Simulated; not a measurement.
# NbIr₃: the change of pressure with volume per atom

Results calculated with an electronic-structure code, not measured. Periodic Kohn-Sham DFT of a crystal at fixed atoms; pressure and stress are positive in compression; the energy is the free energy less that of spherical unpolarised free atoms; site moments are those in the method's own spheres, positive along +z.

Cell of the first row (space group Pm-3m, No. 221):
```
cell vectors (Å)
   3.8106     0.0000     0.0000
   0.0000     3.8106     0.0000
   0.0000     0.0000     3.8106
atoms (fractions of the cell vectors)
Nb  0.00000  0.00000  0.00000
Ir  0.00000  0.50000  0.50000
Ir  0.50000  0.00000  0.50000
Ir  0.50000  0.50000  0.00000
```

Settings of every row: method all-electron PAW; functional LDA; relativity scalar; k mesh 9x9x9; filling fermi-dirac; smearing width 0.03 eV; nucleus gaussian.

Atom start moment: 0 on all atoms.

Limits: no spin-orbit coupling on heavy atoms.

```
row  volume per atom (Å³)  pressure (GPa)
  1                13.833          15.681
  2                14.422          -0.761
  3                14.716               ?
  4                14.863         -10.788
  5                15.305         -19.182
```

Question: what pressure should row 3 give?

Worked fit of pressure. Take u = (V_r/V)^(2/3) − 1 with V_r = 14.643 Å³ an atom, which is twice the finite (Eulerian) strain; such expansions in the strain, on which the Birch-Murnaghan equation of state is built, carry the rest volume and the bulk modulus. The shown rows have u = 0.03867, 0.01019, -0.00989, -0.02905. Least squares give pressure = −6.0101 + 499.477 × u + 1588.25 × u² GPa; a straight line predicts inner rows, each left out in turn, worse (root mean square 1.2 against 0.014 GPa). The rows lie off it by 0.001, -0.005, 0.007, -0.002 (root mean square 0.0044 GPa). The pressure vanishes at u = 0.0116, or V = 14.39 Å³ an atom, and there the bulk modulus at fixed shape and fractions is B = −V dP/dV = (2/3)(1 + u) dP/du = 362 GPa. The withheld row has u = -0.00331, so the fit gives −6.0101 + 499.477 × (-0.00331) + 1588.25 × (-0.00331)² = -7.646 GPa.

The calculation gave -7.641 GPa. The fit lies 0.005 GPa (0.014 % of the column's range) below it; its largest miss of a shown row is 0.007 GPa.

Timing: 5 timed runs behind this (inputs of 4 atoms) needed 24 to 41 s of wall time each (median 25 s), on one thread of Arm Neoverse V2. Launch command: `dft run input.yaml --threads 1 --pin off --max-ram 4096MiB --backend cpu --events-out ev --progress --plain --runs-dir out`. The hosts were shared, so the times are rough. The program was a development build.
